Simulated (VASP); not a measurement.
# CdI2 in VASP: relaxation of the atoms with PBEsol

Aim: the relaxation of the atoms of CdI2 with PBEsol.

All numbers are computed with VASP 6.6.1; they aren't measurements. Logs are shortened: lines on timing, memory, paths and dates and some standing lists are left out, and cuts for length are marked.

## Step 1: The cell of the first run

The cell holds a slab with vacuum, 12 atoms: a = 4.244 Å, b = 8.066 Å, c = 25.264 Å, α = 90.00°, β = 90.00°, γ = 105.25°.

## Step 2: Relaxation of the atoms, PBEsol (the (0 1 1) slab of CdI2, cut from the database cell, not relaxed)

INCAR reads:

```
SYSTEM = CdI2
PREC     = Accurate       ! precision mode
ENCUT    = 520            ! plane-wave cutoff, eV
EDIFF    = 1E-6           ! SCF threshold, eV
ISMEAR   = 0              ! smearing method
SIGMA    = 0.05           ! smearing width, eV
LREAL    = .FALSE.        ! projectors in reciprocal space
LASPH    = .TRUE.         ! aspherical terms in the spheres
NELM     = 100            ! most SCF steps
ALGO     = Fast           ! electronic algorithm
ISIF     = 2              ! what is computed and relaxed
LWAVE    = .FALSE.        ! write WAVECAR
LCHARG   = .FALSE.        ! write CHGCAR
LDIPOL   = .TRUE.       
IDIPOL   = 3            
DIPOL    = 0.5 0.5 0.500
GGA      = PS             ! functional
IBRION   = 2              ! ionic algorithm
NSW      = 40             ! ionic steps
EDIFFG   = -0.01          ! ionic threshold
```

KPOINTS reads:

```
Automatic mesh
0
G
  5 5 1
  0 0 0
```

POSCAR reads:

```
CdI2
1.0
    4.2439992147      0.0000000000      0.0000000000
   -2.1219996073      7.7816789962      0.0000000000
    0.0000000000      0.0000000000     25.2639646093
I Cd
8 4
Selective dynamics
Direct
    0.0224431514      0.0448863028      0.2968655204  F F F
    0.7544744888      0.5089489777      0.3184424679  F F F
    0.4109019715      0.8218039430      0.4250961910  F F F
    0.1429333089      0.2858666180      0.4466731385  F F F
    0.7993607917      0.5987215833      0.5533268615  T T T
    0.5313921290      0.0627842582      0.5749038090  T T T
    0.1878196118      0.3756392235      0.6815575321  T T T
    0.9198509491      0.8397018984      0.7031344796  T T T
    0.3884588201      0.7769176402      0.3076539941  F F F
    0.7769176402      0.5538352805      0.4358846647  F F F
    0.1653764603      0.3307529207      0.5641153353  T T T
    0.5538352804      0.1076705610      0.6923460059  T T T
```

Potentials or basis: VASP PAW PBE potentials, release 64 (I, Cd).

Launch:

```bash
cat potpaw_PBE.64/I/POTCAR potpaw_PBE.64/Cd/POTCAR > POTCAR
mpirun -np 1 vasp_std > vasp.out
```

OUTCAR:

```text
SYSTEM = CdI2
   PREC = Accurate
   ENCUT = 520
   EDIFF = 1E-6
   ISMEAR = 0
   LREAL = .FALSE.
   LASPH = .TRUE.
   NELM = 100
   ISIF = 2
   GGA = PS
   IBRION = 2
   NSW = 40
   EDIFFG = -0.01

 ion  position               nearest neighbor table
   1  0.022  0.045  0.297-   9 2.99   9 2.99
   2  0.754  0.509  0.318-  10 2.99   9 2.99   9 2.99
   3  0.411  0.822  0.425-  10 2.99  10 2.99   9 2.99
   4  0.143  0.286  0.447-  11 2.99  10 2.99  10 2.99
   5  0.799  0.599  0.553-  10 2.99  11 2.99  11 2.99
   6  0.531  0.063  0.575-  11 2.99  11 2.99  12 2.99
   7  0.188  0.376  0.682-  11 2.99  12 2.99  12 2.99
   8  0.920  0.840  0.703-  12 2.99  12 2.99
   9  0.388  0.777  0.308-   2 2.99   2 2.99   1 2.99   1 2.99   3 2.99
  10  0.777  0.554  0.436-   5 2.99   2 2.99   3 2.99   4 2.99   3 2.99   4 2.99
  11  0.165  0.331  0.564-   4 2.99   7 2.99   6 2.99   6 2.99   5 2.99   5 2.99
  12  0.554  0.108  0.692-   7 2.99   8 2.99   8 2.99   7 2.99   6 2.99

  LATTYP: Found a base centered orthorhombic cell.
 ALAT       =     4.2439992147
 B/A-ratio  =     3.6671444091
 C/A-ratio  =     5.9528674091

  Lattice vectors:

 A1 = (   2.1219996073,  -7.7816789962,   0.0000000000)
 A2 = (   2.1219996074,   7.7816789962,   0.0000000000)
 A3 = (   0.0000000000,   0.0000000000,  25.2639646093)

Analysis of symmetry for initial positions (statically):
=====================================================================
 Subroutine PRICEL returns:
 Original cell was already a primitive cell.

 Routine SETGRP: Setting up the symmetry group for a
 base centered orthorhombic supercell.

 Subroutine GETGRP returns: Found  4 space group operations
 (whereof  2 operations were pure point group operations)
 out of a pool of  8 trial point group operations.

The static configuration has the point symmetry C_1h.
 The point group associated with its full space group is C_2h.

Analysis of symmetry for dynamics (positions and initial velocities):
=====================================================================
 Subroutine PRICEL returns:
 Original cell was already a primitive cell.

 Routine SETGRP: Setting up the symmetry group for a
 base centered orthorhombic supercell.

 Subroutine GETGRP returns: Found  4 space group operations
 (whereof  2 operations were pure point group operations)
 out of a pool of  8 trial point group operations.

The dynamic configuration has the point symmetry C_1h.
 The point group associated with its full space group is C_2h.

Analysis of constrained symmetry for selective dynamics:
=====================================================================
 Subroutine PRICEL returns:
 Original cell was already a primitive cell.

 Routine SETGRP: Setting up the symmetry group for a
 base centered orthorhombic supercell.

 Subroutine GETGRP returns: Found  2 space group operations
 (whereof  2 operations were pure point group operations)
 out of a pool of  8 trial point group operations.

The constrained configuration has the point symmetry C_1h.

 Subroutine INISYM returns: Found  2 space group operations
 (whereof  2 operations are pure point group operations),
 and found     1 'primitive' translations

----------------------------------------------------------------------------------------

                                     Primitive cell

  volume of cell :     834.3535

  direct lattice vectors                    reciprocal lattice vectors
     4.243999215  0.000000000  0.000000000     0.235626811  0.064253486  0.000000000
    -2.121999607  7.781678996  0.000000000     0.000000000  0.128506971  0.000000000
     0.000000000  0.000000000 25.263964609     0.000000000  0.000000000  0.039582069

  length of vectors
     4.243999215  8.065817400 25.263964609     0.244230433  0.128506971  0.039582069

  position of ions in fractional coordinates (direct lattice)
     0.022443151  0.044886303  0.296865520
[... 75 lines left out ...]
   ICHARG =      2    charge: 1-file 2-atom 10-const
   ISPIN  =      1    spin polarized calculation?
   LNONCOLLINEAR =      F non collinear calculations
   LSORBIT =      F    spin-orbit coupling
   LASPH  =      T    aspherical Exc in radial PAW
   ENCUT  =  520.0 eV  38.22 Ry    6.18 a.u.   7.89 15.00 46.97*2*pi/ulx,y,z
   NELM   =    100;   NELMIN=  2; NELMDL= -5     # of ELM steps
   EDIFF  = 0.1E-05   stopping-criterion for ELM
   LREAL  =      F    real-space projection
   EDIFFG = -.1E-01   stopping-criterion for IOM
   NSW    =     40    number of steps for IOM
   IBRION =      2    ionic relax: 0-MD 1-quasi-New 2-CG
   NFREE  =      1    steps in history (QN), initial steepest desc. (CG)
   ISIF   =      2    stress and relaxation
   ISYM   =      2    0-nonsym 1-usesym 2-fastsym
   POTIM  = 0.5000    time-step for ionic-motion
   TEBEG  =    0.0;   TEEND  =   0.0 temperature during run
   PSTRESS=    0.0 pullay stress
   NELECT =     104.0000    total number of electrons
   NUPDOWN=      -1.0000    fix difference up-down
   EMIN   =  10.00;   EMAX   =-10.00  energy-range for DOS
   EFERMI =   0.00;   METHOD = LEGACY
   ISMEAR =     0;   SIGMA  =   0.05  broadening in eV -4-tet -1-fermi 0-gaus
   EFERMI_NEDOS =   21; number of points for ismear=-14 and -15
   IALGO  =     68    algorithm
   IMIX   =      4    mixing-type and parameters
     AMIX     =   0.40;   BMIX     =  1.00
     AMIX_MAG =   1.60;   BMIX_MAG =  1.00
  volume/ion in A,a.u.               =      69.53       469.21
  Fermi-wavevector in a.u.,A,eV,Ry     =   0.817779  1.545378  9.099064  0.668762
  Thomas-Fermi vector in A             =   1.928288
   LORBIT       =      0    0 simple, 1 ext, 2 COOP (PROOUT), +10 PAW based schemes
   GGA     = PS    functional components
   LHFCALC =     F    Hartree Fock is set to
   AEXX    =    0.0000 exact exchange contribution
   IVDW    =     0    specifies the selected vdW correction
   LEPSILON=     F    determine dielectric tensor
   LRPA    =     F    only Hartree local field effects (RPA)
 conjugate gradient relaxation of ions
 non-spin polarized calculation
 RMM-DIIS sequential band-by-band and
 Gauss-broadening in eV      SIGMA  =   0.05
  energy-cutoff  :      520.00
  volume of cell :      834.35
 maximum number of plane-waves:     22505
   NGX = 15   NGY = 29   NGZ = 93

 dipolmoment           0.000000      0.000000     -0.000000 electrons x Angstroem

--------------------------------------- Ionic step        1  -------------------------------------------

 number of electron     104.0000007 magnetization

 Free energy of the ion-electron system (eV)
  ---------------------------------------------------
  ext. energy  EPLUGINS =         0.00000000
  ---------------------------------------------------
  free energy    TOTEN  =       -24.62118301 eV

  energy without entropy =      -24.62118301  energy(sigma->0) =      -24.62118301

------------------------ aborting loop because EDIFF is reached ----------------------------------------

  FORCE on cell =-STRESS in cart. coord.  units (eV):
  Direction    XX          YY          ZZ          XY          YZ          ZX
  --------------------------------------------------------------------------------------
  -------------------------------------------------------------------------------------
  Total       -4.2028958     -4.4520208      0.5147980     -0.0000000      0.7328536      0.0000000
  in kB       -8.0706607     -8.5490461      0.9885469     -0.0000000      1.4072709      0.0000000
  external PRESSURE =      -5.2103866 kB  Pullay stress =       0.0000000 kB
[... 35 lines left out ...]
 number of electron     104.0000004 magnetization

------------------------ aborting loop because EDIFF is reached ----------------------------------------

 vacuum level on the upper side and lower side of the slab       (xc-potential included)        -0.076        -0.153

  FORCE on cell =-STRESS in cart. coord.  units (eV):
  Direction    XX          YY          ZZ          XY          YZ          ZX
  --------------------------------------------------------------------------------------
  -------------------------------------------------------------------------------------
  Total       -3.9888995     -3.9792668      0.5426522     -0.0000000      0.6782647      0.0000000
  in kB       -7.6597318     -7.6412345      1.0420343     -0.0000000      1.3024459      0.0000000
  external PRESSURE =      -4.7529774 kB  Pullay stress =       0.0000000 kB
[... 73 lines left out ...]
  FREE ENERGIE OF THE ION-ELECTRON SYSTEM (eV)
  ---------------------------------------------------
  free  energy   TOTEN  =       -24.7525564239 eV

  energy  without entropy=      -24.7525564239  energy(sigma->0) =      -24.75255642

[... ionic steps 4 to 31 ...]

--------------------------------------- Ionic step       32  -------------------------------------------

 number of electron     104.0000001 magnetization

------------------------ aborting loop because EDIFF is reached ----------------------------------------
[... 87 lines left out ...]
--------------------------------------- Ionic step       34  -------------------------------------------

 number of electron     104.0000001 magnetization

 dipolmoment           0.000000      0.000000      0.071959 electrons x Angstroem

 Free energy of the ion-electron system (eV)
  ---------------------------------------------------
  ext. energy  EPLUGINS =         0.00000000
  ---------------------------------------------------
  free energy    TOTEN  =       -24.83035977 eV

  energy without entropy =      -24.83035977  energy(sigma->0) =      -24.83035977

 E-fermi :  -1.6391     XC(G=0):  -4.9011

 val. band max:       -1.8996262474   @ k =   0.0000   0.4000   0.0000
 cond. band min:       0.0571676539   @ k =   0.0000   0.0000   0.0000
 fundamental gap:      1.9567939013
 Fermi energy:        -1.6391051644

 k-point     1 :       0.0000    0.0000    0.0000
  band No.  band energies     occupation
      1     -14.1756      2.00000
      2     -13.9877      2.00000
      3     -13.7166      2.00000
      4     -13.5716      2.00000
      5     -13.5404      2.00000
      6     -13.4891      2.00000
[... 574 lines left out ...]
     61       4.0349      0.00000
     62       4.0854      0.00000

------------------------ aborting loop because EDIFF is reached ----------------------------------------

 vacuum level on the upper side and lower side of the slab       (xc-potential included)         0.187        -0.199

  FORCE on cell =-STRESS in cart. coord.  units (eV):
  Direction    XX          YY          ZZ          XY          YZ          ZX
  --------------------------------------------------------------------------------------
  -------------------------------------------------------------------------------------
  Total       -3.1657898     -2.2491572      0.3699115     -0.0000000      0.3755446      0.0000000
  in kB       -6.0791456     -4.3189709      0.7103270     -0.0000000      0.7211440      0.0000000
  external PRESSURE =      -3.2292632 kB  Pullay stress =       0.0000000 kB
[... 27 lines left out ...]
  FREE ENERGIE OF THE ION-ELECTRON SYSTEM (eV)
  ---------------------------------------------------
  free  energy   TOTEN  =       -24.8303597727 eV

  energy  without entropy=      -24.8303597727  energy(sigma->0) =      -24.83035977

 reached required accuracy - stopping structural energy minimisation

 vacuum level on the upper side and lower side of the slab         4.325         3.929
```

Wall time 79 min (1 thread of AMD EPYC 9R45 (Zen 5), shared host); peak memory 1 GiB.

Results:

```
Free energy               : -24.8304 eV
Energy gained by relaxing : 17.4 meV/atom
Ionic steps               : 34
Band gap on the k mesh    : 1.96 eV, indirect (least direct gap 2.05 eV)
```

Step by step:
```tsv
step	energy change (eV)	largest force (eV/Å)	pressure (GPa)
1	0.0000	0.7525	-0.52
2	-0.0564	0.7525	-0.48
3	-0.1314	0.7525	-0.30
4	-0.1494	0.7528	-0.30
5	-0.1789	0.7540	-0.29
6	-0.1806	0.7543	-0.29
7	-0.1904	0.7542	-0.32
8	-0.1968	0.7539	-0.38
9	-0.2022	0.7538	-0.36
10	-0.2027	0.7538	-0.35
11	-0.2058	0.7530	-0.33
12	-0.2065	0.7527	-0.32
13	-0.2081	0.7522	-0.33
14	-0.2082	0.7520	-0.33
15	-0.2081	0.7518	-0.33
16	-0.2082	0.7514	-0.33
17	-0.2082	0.7521	-0.33
18	-0.2082	0.7515	-0.33
19	-0.2082	0.7520	-0.33
20	-0.2083	0.7518	-0.32
21	-0.2083	0.7518	-0.32
22	-0.2083	0.7519	-0.32
23	-0.2083	0.7518	-0.32
24	-0.2084	0.7522	-0.32
25	-0.2086	0.7524	-0.32
26	-0.2087	0.7523	-0.32
27	-0.2089	0.7524	-0.32
28	-0.2090	0.7524	-0.33
29	-0.2090	0.7519	-0.33
30	-0.2090	0.7523	-0.33
31	-0.2090	0.7520	-0.33
32	-0.2091	0.7523	-0.33
33	-0.2091	0.7524	-0.33
34	-0.2092	0.7523	-0.32
```

Final structure:
```cif
data_structure
_symmetry_space_group_name_H-M 'P 1'
_symmetry_Int_Tables_number 1
_cell_length_a 4.2440
_cell_length_b 8.0658
_cell_length_c 25.2640
_cell_angle_alpha 90.000
_cell_angle_beta 90.000
_cell_angle_gamma 105.253
_cell_volume 834.35
loop_
_atom_site_label
_atom_site_type_symbol
_atom_site_fract_x
_atom_site_fract_y
_atom_site_fract_z
_atom_site_occupancy
I1 I 0.02244 0.04489 0.29687 1
I2 I 0.75447 0.50895 0.31844 1
I3 I 0.41090 0.82180 0.42510 1
I4 I 0.14293 0.28587 0.44667 1
I5 I 0.79851 0.59702 0.55346 1
I6 I 0.53017 0.06035 0.56951 1
I7 I 0.18243 0.36486 0.68098 1
I8 I 0.93467 0.86935 0.71852 1
Cd1 Cd 0.38846 0.77692 0.30765 1
Cd2 Cd 0.77692 0.55384 0.43588 1
Cd3 Cd 0.16676 0.33351 0.56441 1
Cd4 Cd 0.54286 0.08572 0.68294 1
```

Caveat: the PAW data sets were made with another functional, which shifts forces and pressure a little; spin-orbit coupling is left out, which moves the levels of the heavy elements; without dispersion, layers of such crystals drift apart on relaxing, which shifts levels and gaps; volumes and pressures include the vacuum.
